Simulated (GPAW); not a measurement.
A run of GPAW 26.7.0:

The input run.py:

```python
from ase import Atoms
from ase.dft.bandgap import bandgap
from ase.io import write
from ase.units import GPa
from gpaw import GPAW, PW, setup_paths

setup_paths.insert(0, '.')

atoms = Atoms(['Zr', 'Zr', 'Cu', 'Cu', 'Si', 'Si', 'Si', 'Si'],
              cell=[[3.701889, 0.0, 0.0],
                    [0.0, 3.701889, 0.0],
                    [0.0, 0.0, 9.144661]],
              scaled_positions=[[0.0, 0.5, 0.734082],
                                [0.5, 0.0, 0.265918],
                                [0.5, 0.5, 0.0],
                                [0.0, 0.0, 0.0],
                                [0.0, 0.0, 0.5],
                                [0.5, 0.5, 0.5],
                                [0.5, 0.0, 0.829637],
                                [0.0, 0.5, 0.170363]],
              pbc=True)

calc = GPAW(mode=PW(600),
            xc='PBEsol',
            kpts={'size': (7, 7, 3), 'gamma': True},
            occupations={'name': 'fermi-dirac', 'width': 0.05},
            nbands=57,
            convergence={'density': 1e-05, 'energy': 1e-05},
            maxiter=150,
            txt='gpaw.txt')
atoms.calc = calc
energy = atoms.get_potential_energy()
forces = atoms.get_forces()
stress = atoms.get_stress()
calc.write('gs.gpw')
write('result.traj', atoms)
print(f'Energy: {energy:.6f} eV')
print('Forces (eV/A):')
print(forces.round(4))
print('Stress (GPa):', (stress / GPa).round(3))
print('Fermi level:', round(calc.get_fermi_level(), 4), 'eV')
print(f'Gap: {bandgap(calc)[0]:.4f} eV, direct: {bandgap(calc, direct=True)[0]:.4f} eV')

path = atoms.cell.bandpath('GXMGZRAZ,XR,MA', npoints=100, eps=1e-4)
bs_calc = calc.fixed_density(kpts=path, symmetry='off', nbands=84,
                             convergence={'bands': 'CBM+6.0', 'eigenstates': 1e-6}, txt='bands.txt')
bs = bs_calc.band_structure()
bs.write('bs.json')
print(f'Gap on the path: {bandgap(bs_calc)[0]:.4f} eV')
```

Potentials or basis: PAW data sets generated in the run's folder for this functional, pw.

Launch:

```console
$ gpaw-setup -f PBEsol Cu Si Zr
$ OMP_NUM_THREADS=1 python run.py
```

Hardware: 1 thread of Intel(R) Xeon(R) 6975P-C (Granite Rapids), on a shared host.

Estimate the wall time of this run.

Wall time 4.8 min on 1 thread of Intel(R) Xeon(R) 6975P-C (Granite Rapids) (shared host), peak memory 1 GiB. Counts: scf iterations 20, plane waves 4237, bands 57, k points 20.
